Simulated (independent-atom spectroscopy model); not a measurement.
# SrH₃Pd: electron backscattering and penetration

Material: SrH₃Pd, density 5.832 g/cm³ (from a DFT-relaxed cell). Simulated by single-scattering Monte Carlo in a thick homogeneous target (6000 tracks per energy, so values carry statistical noise): Dirac partial-wave elastic cross sections of free atoms and continuous slowing down by the Joy-Luo formula, without straggling or secondary electrons. Tracks are followed down to 3 % of the beam energy or 100 eV, whichever is larger.

Input settings:

```yaml
task: "sem"
elements: ["Sr", "H", "Pd"]
counts: [1, 3, 1]
density: 5.832   # g/cm^3
beam_energy: [7, 20, 50]   # keV
tilt: 70   # deg
```

Beam tilt 70° from the normal.

```
beam (keV)  backscatter coefficient  mean exit energy / beam energy  depth holding 99 % of tracks (nm)  median deposition depth (nm)  radius holding 90 % of exits (nm)
         7                     0.60                            0.82                                250                            59                                150
        20                     0.62                            0.83                               1300                           360                                800
        50                     0.64                            0.84                               6200                          1600                               3600
```

Run: 1.7 s of CPU time on 1 thread of Intel(R) Xeon(R) Processor @ 2.60GHz (shared host), peak memory 0.87 GiB.
